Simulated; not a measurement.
# CsCl: one cell under several functionals

How much do pressure and electronic structure of CsCl hang on the functional? The cell is held and solved under LDA, PBEsol, r²SCAN. Some runs scale the volume too.

Method: DFT, scalar-relativistic, functionals as named in each step.

## 1. The system as given

Symmetry: Pm-3m, No. 221, cubic system. Conventional cell: a = 4.123 Å, b = 4.123 Å, c = 4.123 Å, α = 90.00°, β = 90.00°, γ = 90.00°. Cs (site symmetry m-3m) has 8 Cl at 3.57 Å in its first shell of neighbours. Cl (site symmetry m-3m) has 8 Cs at 3.57 Å in its first shell of neighbours.

As a file:

```cif
data_structure
_symmetry_space_group_name_H-M 'P 1'
_symmetry_Int_Tables_number 1
_cell_length_a 4.1230
_cell_length_b 4.1230
_cell_length_c 4.1230
_cell_angle_alpha 90.000
_cell_angle_beta 90.000
_cell_angle_gamma 90.000
_cell_volume 70.09
loop_
_atom_site_label
_atom_site_type_symbol
_atom_site_fract_x
_atom_site_fract_y
_atom_site_fract_z
_atom_site_occupancy
Cs1 Cs 0.00000 0.00000 0.00000 1
Cl1 Cl 0.50000 0.50000 0.50000 1
```

Atoms are numbered in the order of the input: Cs1, Cl2.

## 2. LDA, LAPW

Contents of input.yaml:

```yaml
crystal:
  lattice:
    - [4.123, 0.0, 0.0]
    - [0.0, 4.123, 0.0]
    - [0.0, 0.0, 4.123]
  atoms:
    - { symbol: Cs, position: [0.0, 0.0, 0.0] }
    - { symbol: Cl, position: [0.5, 0.5, 0.5] }
kpoints:
  mp_grid: { grid: [6, 6, 6] }
  band_path:
    path:
      - [0.0, 0.0, 0.0]
      - [0.0, 0.5, 0.0]
      - [0.5, 0.5, 0.0]
      - [0.0, 0.0, 0.0]
      - [0.5, 0.5, 0.5]
      - [0.0, 0.5, 0.0]
      - [0.5, 0.5, 0.5]
      - [0.5, 0.5, 0.0]
    npoints: 5
scf:
  occupations: { method: fermi_dirac, width: 0.03 }
hamiltonian:
  xc: lda
  pseudopotentials: { kind: all_electron, lapw: { basis_error: 0.001 } }
output:
  forces: true
  stress: true
  eigenvalues: true
```

On the command line:

```sh
$ dft run input.yaml --threads 1 --pin off --max-ram 2048MiB --backend cpu --events-out ev --progress --plain --runs-dir out
```

Log (excerpt; [...] marks lines left out):

```text
LAPW: plane waves up to 5.411 Å⁻¹, error target 1.0e-3 eV per atom; small_component_spin mean_spin; Cl in spheres of 1.756 Å, 13 of its electrons in bands, Dirac shells []; Cs in spheres of 1.815 Å, 27 of its electrons in bands, Dirac shells []
[...]
Pseudopotentials: kind: all_electron
Pseudopotential: Cs, LAPW, valence charge 27, Koelling and Harmon's equation, gaussian nucleus
Pseudopotential: Cl, LAPW, valence charge 13, Koelling and Harmon's equation, gaussian nucleus
Functional definition: SPW92
[...]
Crystal: 2 atoms, lattice volume = 70.087 Å³
Basis set: ecut = 111.54156240744949 eV, 179 PW (Γ), exchange–correlation at level 2
Bands: 24, of which v1, the nominal top of the filled ones, is band 20 counted from 1 (19 counted from 0)
Symmetry: 48 space group operations
Space group: Pm-3m (ITA 221), of the structure as read, at distance tolerance 4.1e-5 Å
k-points: 20 of 216
[...]
SCF iter   1: F=—  HF=-224246.902017 eV  |F-HF|=—  |Δ(HF+E_count)|=         —  Δρ=1.39e-2  dr2=3.82e-1  ethr=9.57e-4  ⟨swp⟩=2.4  Hψ=3005  notcnv=0
[...]
SCF iter   8: F=-224246.510588 eV  HF=-224246.510588 eV  |F-HF|=5.56e-9  |Δ(HF+E_count)|=   2.55e-7  Δρ=3.49e-6  dr2=1.45e-8  ethr=1.03e-9  ⟨swp⟩=2.2  Hψ=1570  notcnv=0
[...]
the search or the solves at the SCF's close seem to have found levels that the self-consistency loop had missed (the run counts 1). By its estimate they hold under 1e-12 electrons; where the run keeps them, the occupations were computed again with them
NSCF: frozen V_eff on 36 k-points
SCF converged after 8 iterations
Free energy (F): -224246.510588 eV
[...]
E sigma→0 (E₀):  -224246.510588 eV
Fermi energy:    7.175995 eV
[...]
--- Forces (eV/Å), atoms counted from 1 ---
  atom   1  Cs    -0.00000000    -0.00000000     0.00000000
  atom   2  Cl     0.00000000     0.00000000    -0.00000000
[...]
--- Stress (GPa, compression-positive) ---
       -2.094959      -0.000000       0.000000
       -0.000000      -2.094959       0.000000
        0.000000       0.000000      -2.094959
  P = ⅓ Tr σ = -2.0950 GPa (-20.950 kbar)
--- Band table (eV; the first three rows and the last of 20) ---
  k-point 0: bands = ["-207.2137", "-177.3899", "-177.3899", "-177.3899", "-147.9941", "-147.9941", "-147.9941", "-61.8504", "-61.8504", "-61.8478", "-61.8478", "-61.8478", "-14.6641", "-7.3812", "-1.0817", "-1.0817", "-1.0817", "4.7247", "4.7247", "4.7247", "9.5715", "9.8663", "9.8663", "14.6748"]
[...]
```

Wall time 6.3 s (1 thread of Arm Neoverse V1, shared host); peak memory 0.24 GiB.

Read from it: pressure -2.09 GPa; gap 4.85 eV, direct at Γ.

## 3. LDA, PAW

Edit input.yaml of step 2 so:

```diff
@@ -25,3 +25,3 @@
   xc: lda
-  pseudopotentials: { kind: all_electron, lapw: { basis_error: 0.001 } }
+  pseudopotentials: { kind: paw }
 output:
@@ -30 +30,2 @@
   eigenvalues: true
+  efg: { contact_densities: true }
```

On the command line:

```sh
$ dft run input.yaml --threads 1 --pin off --max-ram 2048MiB --backend cpu --events-out ev --progress --plain --runs-dir out
```

Log (excerpt; [...] marks lines left out):

```text
Cs: output.efg is read without spin–orbit coupling, which moves field gradients at and beside such atoms by some per cent and up to a factor of two; PAW files take it under magnetization.noncollinear and magnetization.spin_orbit
[...]
Pseudopotentials: kind: paw
Pseudopotential: Cs, paw, valence charge 9, recommended cutoff 420 eV (normal)
Pseudopotential: Cl, paw, valence charge 7, recommended cutoff 420 eV (normal)
[... 1 set-up line as earlier in the session ...]
[...]
Crystal: 2 atoms, lattice volume = 70.087 Å³
Basis set: ecut = 420 eV, 1357 PW (Γ)
Bands: 12, of which v1, the nominal top of the filled ones, is band 8 counted from 1 (7 counted from 0)
[... 2 set-up lines as earlier in the session ...]
k-points: 20 of 216
[...]
Fermi energy:    5.185200 eV
[...]
--- Forces (eV/Å), atoms counted from 1 ---
  atom   1  Cs    -0.00000000    -0.00000000     0.00000000
  atom   2  Cl     0.00000000    -0.00000000     0.00000000
[...]
--- Stress (GPa, compression-positive) ---
       -2.097333       0.000000       0.000000
        0.000000      -2.097333       0.000000
        0.000000       0.000000      -2.097333
  P = ⅓ Tr σ = -2.0973 GPa (-20.973 kbar)
--- PAW observables at the nuclei: V_zz in 10²¹ V/m², potentials from the cell's mean, atoms counted from 1 ---
  atom   1  Cs V_zz =    +0.000000   η = 0.0000   by run symmetry: forbidden
            electrostatic potential = -9373.913880 V   contact ρ = 1893242.235272 e/Å³
  atom   2  Cl V_zz =    +0.000000   η = 0.0000   by run symmetry: forbidden
            electrostatic potential = -1776.384561 V   contact ρ = 23904.858389 e/Å³
--- Band table (eV; the first three rows and the last of 20) ---
  k-point 0: bands = ["-16.6566", "-9.3772", "-3.0716", "-3.0716", "-3.0716", "2.7345", "2.7345", "2.7345", "7.5801", "7.8764", "7.8764", "12.6857"]
[...]
```

Wall time 4 s (1 thread of Arm Neoverse V1, shared host); peak memory 0.36 GiB.

Read from it: pressure -2.10 GPa; gap 4.85 eV, direct at Γ.

## 4. PBEsol, LAPW

Edit input.yaml of step 3 so:

```diff
@@ -24,4 +24,4 @@
 hamiltonian:
-  xc: lda
-  pseudopotentials: { kind: paw }
+  xc: pbesol
+  pseudopotentials: { kind: all_electron, lapw: { basis_error: 0.001 } }
 output:
@@ -30,2 +30 @@
   eigenvalues: true
-  efg: { contact_densities: true }
```

On the command line:

```sh
$ dft run input.yaml --threads 1 --pin off --max-ram 2048MiB --backend cpu --events-out ev --progress --plain --runs-dir out
```

Log (excerpt; [...] marks lines left out):

```text
LAPW: plane waves up to 5.423 Å⁻¹, error target 1.0e-3 eV per atom; small_component_spin mean_spin; Cl in spheres of 1.760 Å, 13 of its electrons in bands, Dirac shells []; Cs in spheres of 1.811 Å, 27 of its electrons in bands, Dirac shells []
[...]
[... 3 set-up lines as earlier in the session ...]
Functional definition: PBEsol
[...]
Crystal: 2 atoms, lattice volume = 70.087 Å³
Basis set: ecut = 112.06153880124737 eV, 179 PW (Γ), exchange–correlation at level 2
Bands: 24, of which v1, the nominal top of the filled ones, is band 20 counted from 1 (19 counted from 0)
[... 2 set-up lines as earlier in the session ...]
k-points: 20 of 216
[...]
SCF iter   1: F=—  HF=-224344.250065 eV  |F-HF|=—  |Δ(HF+E_count)|=         —  Δρ=1.38e-2  dr2=3.79e-1  ethr=9.48e-4  ⟨swp⟩=2.4  Hψ=3003  notcnv=0
[...]
SCF iter   8: F=-224343.876780 eV  HF=-224343.876780 eV  |F-HF|=3.23e-9  |Δ(HF+E_count)|=   7.07e-7  Δρ=3.36e-6  dr2=1.27e-8  ethr=7.20e-10  ⟨swp⟩=3.0  Hψ=1678  notcnv=0
[...]
NSCF: frozen V_eff on 36 k-points
SCF converged after 8 iterations
Free energy (F): -224343.876780 eV
[...]
E sigma→0 (E₀):  -224343.876780 eV
Fermi energy:    7.460474 eV
[...]
--- Forces (eV/Å), atoms counted from 1 ---
  atom   1  Cs     0.00000000    -0.00000000     0.00000000
  atom   2  Cl     0.00000000    -0.00000000     0.00000000
[...]
--- Stress (GPa, compression-positive) ---
       -0.664464       0.000000       0.000000
        0.000000      -0.664464       0.000000
        0.000000       0.000000      -0.664464
  P = ⅓ Tr σ = -0.6645 GPa (-6.645 kbar)
--- Band table (eV; the first three rows and the last of 20) ---
[... band rows left out ...]
[...]
```

Wall time 6.6 s (1 thread of Arm Neoverse V1, shared host); peak memory 0.24 GiB.

In short: pressure -0.66 GPa; gap 5.06 eV, direct at Γ.

## 5. PBEsol, PAW

Edit input.yaml of step 4 so:

```diff
@@ -25,3 +25,3 @@
   xc: pbesol
-  pseudopotentials: { kind: all_electron, lapw: { basis_error: 0.001 } }
+  pseudopotentials: { kind: paw }
 output:
@@ -30 +30,2 @@
   eigenvalues: true
+  efg: { contact_densities: true }
```

On the command line:

```sh
$ dft run input.yaml --threads 1 --pin off --max-ram 2048MiB --backend cpu --events-out ev --progress --plain --runs-dir out
```

Log (excerpt; [...] marks lines left out):

```text
Cs: output.efg is read without spin–orbit coupling, which moves field gradients at and beside such atoms by some per cent and up to a factor of two; PAW files take it under magnetization.noncollinear and magnetization.spin_orbit
[...]
[... 4 set-up lines as earlier in the session ...]
[...]
Crystal: 2 atoms, lattice volume = 70.087 Å³
Basis set: ecut = 420 eV, 1357 PW (Γ), exchange–correlation on 60×60×60 points (8 copies of the dense FFT grid, shifted against one another)
Bands: 12, of which v1, the nominal top of the filled ones, is band 8 counted from 1 (7 counted from 0)
[... 2 set-up lines as earlier in the session ...]
k-points: 20 of 216
[...]
Fermi energy:    5.472476 eV
[...]
--- Forces (eV/Å), atoms counted from 1 ---
  atom   1  Cs     0.00000000     0.00000000     0.00000000
  atom   2  Cl     0.00000000    -0.00000000     0.00000000
[...]
--- Stress (GPa, compression-positive) ---
       -0.666490      -0.000000      -0.000000
        0.000000      -0.666490       0.000000
        0.000000       0.000000      -0.666490
  P = ⅓ Tr σ = -0.6665 GPa (-6.665 kbar)
--- PAW observables at the nuclei: V_zz in 10²¹ V/m², potentials from the cell's mean, atoms counted from 1 ---
  atom   1  Cs V_zz =    -0.000000   η = 0.0000   by run symmetry: forbidden
            electrostatic potential = -9373.643965 V   contact ρ = 1897984.963112 e/Å³
  atom   2  Cl V_zz =    +0.000000   η = 0.0000   by run symmetry: forbidden
            electrostatic potential = -1776.181458 V   contact ρ = 24016.778145 e/Å³
--- Band table (eV; the first three rows and the last of 20) ---
  k-point 0: bands = ["-16.4419", "-9.2384", "-2.9094", "-2.9094", "-2.9094", "2.9145", "2.9145", "2.9145", "7.9735", "8.1901", "8.1901", "12.9072"]
[...]
```

It took 4.2 s on 1 thread of Arm Neoverse V1, shared host; peak memory 0.37 GiB.

In short: pressure -0.67 GPa; gap 5.06 eV, direct at Γ.

## 6. PBEsol, LAPW, volume × 0.96

Contents of input.yaml:

```yaml
crystal:
  lattice:
    - [4.067276953, 0.0, 0.0]
    - [0.0, 4.067276953, 0.0]
    - [0.0, 0.0, 4.067276953]
  atoms:
    - { symbol: Cs, position: [0.0, 0.0, 0.0] }
    - { symbol: Cl, position: [0.5, 0.5, 0.5] }
kpoints:
  mp_grid: { grid: [6, 6, 6] }
scf:
  occupations: { method: fermi_dirac, width: 0.03 }
hamiltonian:
  xc: pbesol
  pseudopotentials: { kind: all_electron, lapw: { basis_error: 0.001 } }
output:
  forces: true
  stress: true
  eigenvalues: true
```

On the command line:

```sh
$ dft run input.yaml --threads 1 --pin off --max-ram 2048MiB --backend cpu --events-out ev --progress --plain --runs-dir out
```

Log (excerpt; [...] marks lines left out):

```text
LAPW: plane waves up to 5.494 Å⁻¹, error target 1.0e-3 eV per atom; small_component_spin mean_spin; Cl in spheres of 1.731 Å, 13 of its electrons in bands, Dirac shells []; Cs in spheres of 1.791 Å, 27 of its electrons in bands, Dirac shells []
[...]
[... 4 set-up lines as earlier in the session ...]
[...]
Crystal: 2 atoms, lattice volume = 67.284 Å³
Basis set: ecut = 114.99429014694779 eV, 179 PW (Γ), exchange–correlation at level 2
Bands: 24, of which v1, the nominal top of the filled ones, is band 20 counted from 1 (19 counted from 0)
[... 2 set-up lines as earlier in the session ...]
k-points: 20 of 216
[...]
SCF iter   8: F=-224343.882726 eV  HF=-224343.882726 eV  |F-HF|=3.78e-10  |Δ(HF+E_count)|=   5.85e-7  Δρ=3.32e-6  dr2=1.19e-8  ethr=6.50e-10  ⟨swp⟩=3.0  Hψ=1675  notcnv=0
[...]
the search or the solves at the SCF's close seem to have found levels that the self-consistency loop had missed (the run counts 1). By its estimate they hold under 1e-12 electrons; where the run keeps them, the occupations were computed again with them
SCF converged after 8 iterations
Free energy (F): -224343.882726 eV
[...]
E sigma→0 (E₀):  -224343.882726 eV
Fermi energy:    7.968574 eV
[...]
--- Forces (eV/Å), atoms counted from 1 ---
  atom   1  Cs    -0.00000000     0.00000000     0.00000000
  atom   2  Cl     0.00000000     0.00000000     0.00000000
[...]
--- Stress (GPa, compression-positive) ---
        0.015673      -0.000000       0.000000
       -0.000000       0.015673       0.000000
        0.000000       0.000000       0.015673
  P = ⅓ Tr σ = 0.0157 GPa (0.157 kbar)
--- Band table (eV; the first three rows and the last of 20) ---
[... band rows left out ...]
[...]
```

Run time: 4.5 s. Hardware: 1 thread of Arm Neoverse V1, shared host; peak memory 0.24 GiB.

This run gives: pressure 0.02 GPa; gap on the k mesh 5.23 eV.

## 7. PBEsol, PAW, volume × 0.96

Edit input.yaml of step 6 so:

```diff
@@ -14,3 +14,3 @@
   xc: pbesol
-  pseudopotentials: { kind: all_electron, lapw: { basis_error: 0.001 } }
+  pseudopotentials: { kind: paw }
 output:
@@ -19 +19,2 @@
   eigenvalues: true
+  efg: { contact_densities: true }
```

On the command line:

```sh
$ dft run input.yaml --threads 1 --pin off --max-ram 2048MiB --backend cpu --events-out ev --progress --plain --runs-dir out
```

Log (excerpt; [...] marks lines left out):

```text
Cs: output.efg is read without spin–orbit coupling, which moves field gradients at and beside such atoms by some per cent and up to a factor of two; PAW files take it under magnetization.noncollinear and magnetization.spin_orbit
[...]
[... 4 set-up lines as earlier in the session ...]
[...]
Crystal: 2 atoms, lattice volume = 67.284 Å³
Basis set: ecut = 420 eV, 1357 PW (Γ), exchange–correlation on 60×60×60 points (8 copies of the dense FFT grid, shifted against one another)
Bands: 12, of which v1, the nominal top of the filled ones, is band 8 counted from 1 (7 counted from 0)
[... 2 set-up lines as earlier in the session ...]
k-points: 20 of 216
[...]
Fermi energy:    5.897858 eV
[...]
--- Forces (eV/Å), atoms counted from 1 ---
  atom   1  Cs    -0.00000000     0.00000000     0.00000000
  atom   2  Cl     0.00000000    -0.00000000     0.00000000
[...]
--- Stress (GPa, compression-positive) ---
        0.013442       0.000000       0.000000
        0.000000       0.013442       0.000000
        0.000000       0.000000       0.013442
  P = ⅓ Tr σ = 0.0134 GPa (0.134 kbar)
--- PAW observables at the nuclei: V_zz in 10²¹ V/m², potentials from the cell's mean, atoms counted from 1 ---
  atom   1  Cs V_zz =    -0.000000   η = 0.0000   by run symmetry: forbidden
            electrostatic potential = -9374.177769 V   contact ρ = 1897985.755784 e/Å³
  atom   2  Cl V_zz =    +0.000000   η = 0.0000   by run symmetry: forbidden
            electrostatic potential = -1776.607394 V   contact ρ = 24016.733758 e/Å³
--- Band table (eV; the first three rows and the last of 20) ---
  k-point 0: bands = ["-16.0345", "-8.9384", "-2.4733", "-2.4733", "-2.4733", "3.2743", "3.2743", "3.2743", "8.5003", "8.5003", "8.5179", "13.4063"]
[...]
```

Wall time 3.3 s (1 thread of Arm Neoverse V1, shared host); peak memory 0.36 GiB.

This run gives: pressure 0.01 GPa; gap on the k mesh 5.23 eV.

## 8. r²SCAN, LAPW

Contents of input.yaml:

```yaml
crystal:
  lattice:
    - [4.123, 0.0, 0.0]
    - [0.0, 4.123, 0.0]
    - [0.0, 0.0, 4.123]
  atoms:
    - { symbol: Cs, position: [0.0, 0.0, 0.0] }
    - { symbol: Cl, position: [0.5, 0.5, 0.5] }
kpoints:
  mp_grid: { grid: [6, 6, 6] }
  band_path:
    path:
      - [0.0, 0.0, 0.0]
      - [0.0, 0.5, 0.0]
      - [0.5, 0.5, 0.0]
      - [0.0, 0.0, 0.0]
      - [0.5, 0.5, 0.5]
      - [0.0, 0.5, 0.0]
      - [0.5, 0.5, 0.5]
      - [0.5, 0.5, 0.0]
    npoints: 5
scf:
  occupations: { method: fermi_dirac, width: 0.03 }
hamiltonian:
  xc: r2scan
  pseudopotentials: { kind: all_electron, lapw: { basis_error: 0.001 } }
output:
  forces: true
  stress: true
  eigenvalues: true
```

On the command line:

```sh
$ dft run input.yaml --threads 1 --pin off --max-ram 2048MiB --backend cpu --events-out ev --progress --plain --runs-dir out
```

Log (excerpt; [...] marks lines left out):

```text
LAPW: plane waves up to 5.434 Å⁻¹, error target 1.0e-3 eV per atom; small_component_spin mean_spin; Cl in spheres of 1.760 Å, 13 of its electrons in bands, Dirac shells []; Cs in spheres of 1.810 Å, 27 of its electrons in bands, Dirac shells []
[...]
[... 3 set-up lines as earlier in the session ...]
Functional definition: r2SCAN
[...]
Crystal: 2 atoms, lattice volume = 70.087 Å³
Basis set: ecut = 112.48716862623652 eV, 179 PW (Γ), exchange–correlation at level 3
Bands: 24, of which v1, the nominal top of the filled ones, is band 20 counted from 1 (19 counted from 0)
[... 2 set-up lines as earlier in the session ...]
k-points: 20 of 216
[...]
the basis was enlarged: its passes take 2.8 MiB over the memory plan, 1 of 1 planned eigensolver slots
[...]
SCF iter   8: F=-224480.051607 eV  HF=-224480.051607 eV  |F-HF|=2.04e-10  |Δ(HF+E_count)|=   2.20e-7  Δρ=1.94e-6  dr2=4.98e-9  dr2_τ=7.97e-9  ethr=5.53e-10  ⟨swp⟩=2.6  Hψ=1579  notcnv=0
[...]
NSCF: frozen V_eff on 36 k-points
SCF converged after 8 iterations
Free energy (F): -224480.051607 eV
[...]
E sigma→0 (E₀):  -224480.051607 eV
Fermi energy:    7.596998 eV
[...]
--- Forces (eV/Å), atoms counted from 1 ---
  atom   1  Cs    -0.00000000    -0.00000000    -0.00000000
  atom   2  Cl     0.00000000    -0.00000000    -0.00000000
[...]
--- Stress (GPa, compression-positive) ---
        0.239099      -0.000000      -0.000000
       -0.000000       0.239099       0.000000
       -0.000000       0.000000       0.239099
  P = ⅓ Tr σ = 0.2391 GPa (2.391 kbar)
--- Band table (eV; the first three rows and the last of 20) ---
[... band rows left out ...]
[...]
```

It took 8.9 s on 1 thread of Arm Neoverse V1, shared host; peak memory 0.3 GiB.

This run gives: pressure 0.24 GPa; gap 5.90 eV, direct at Γ.

## 9. r²SCAN, PAW

Edit input.yaml of step 8 so:

```diff
@@ -25,3 +25,3 @@
   xc: r2scan
-  pseudopotentials: { kind: all_electron, lapw: { basis_error: 0.001 } }
+  pseudopotentials: { kind: paw }
 output:
@@ -30 +30,2 @@
   eigenvalues: true
+  efg: { contact_densities: true }
```

On the command line:

```sh
$ dft run input.yaml --threads 1 --pin off --max-ram 2048MiB --backend cpu --events-out ev --progress --plain --runs-dir out
```

Log (excerpt; [...] marks lines left out):

```text
Cs: output.efg is read without spin–orbit coupling, which moves field gradients at and beside such atoms by some per cent and up to a factor of two; PAW files take it under magnetization.noncollinear and magnetization.spin_orbit
[...]
[... 1 set-up line as earlier in the session ...]
Pseudopotential: Cs, paw, valence charge 9, recommended cutoff 500 eV (meta_gga)
Pseudopotential: Cl, paw, valence charge 7, recommended cutoff 500 eV (meta_gga)
[... 1 set-up line as earlier in the session ...]
[...]
Crystal: 2 atoms, lattice volume = 70.087 Å³
Basis set: ecut = 500 eV, 1791 PW (Γ), exchange–correlation on 128×128×128 points (64 copies of the dense FFT grid, shifted against one another)
Bands: 12, of which v1, the nominal top of the filled ones, is band 8 counted from 1 (7 counted from 0)
[... 2 set-up lines as earlier in the session ...]
k-points: 20 of 216
[...]
Fermi energy:    5.610495 eV
[...]
--- Forces (eV/Å), atoms counted from 1 ---
  atom   1  Cs    -0.00000000    -0.00000000     0.00000000
  atom   2  Cl     0.00000000    -0.00000000    -0.00000000
[...]
--- Stress (GPa, compression-positive) ---
        0.238990       0.000000       0.000000
        0.000000       0.238990       0.000000
        0.000000       0.000000       0.238990
  P = ⅓ Tr σ = 0.2390 GPa (2.390 kbar)
--- PAW observables at the nuclei: V_zz in 10²¹ V/m², potentials from the cell's mean, atoms counted from 1 ---
  atom   1  Cs V_zz =    +0.000000   η = 0.0000   by run symmetry: forbidden
            electrostatic potential = -9372.862271 V   contact ρ = 1899490.949015 e/Å³
  atom   2  Cl V_zz =    -0.000000   η = 0.0000   by run symmetry: forbidden
            electrostatic potential = -1775.956051 V   contact ρ = 24059.742134 e/Å³
--- Band table (eV; the first three rows and the last of 20) ---
  k-point 0: bands = ["-17.2219", "-10.0783", "-3.3465", "-3.3465", "-3.3465", "2.6413", "2.6413", "2.6413", "8.5432", "8.5432", "8.7156", "13.3917"]
[...]
```

It took 7.8 s on 1 thread of Arm Neoverse V1, shared host; peak memory 0.48 GiB.

This run gives: pressure 0.24 GPa; gap 5.90 eV, direct at Γ.

(Part 1 of 2 ends here.)
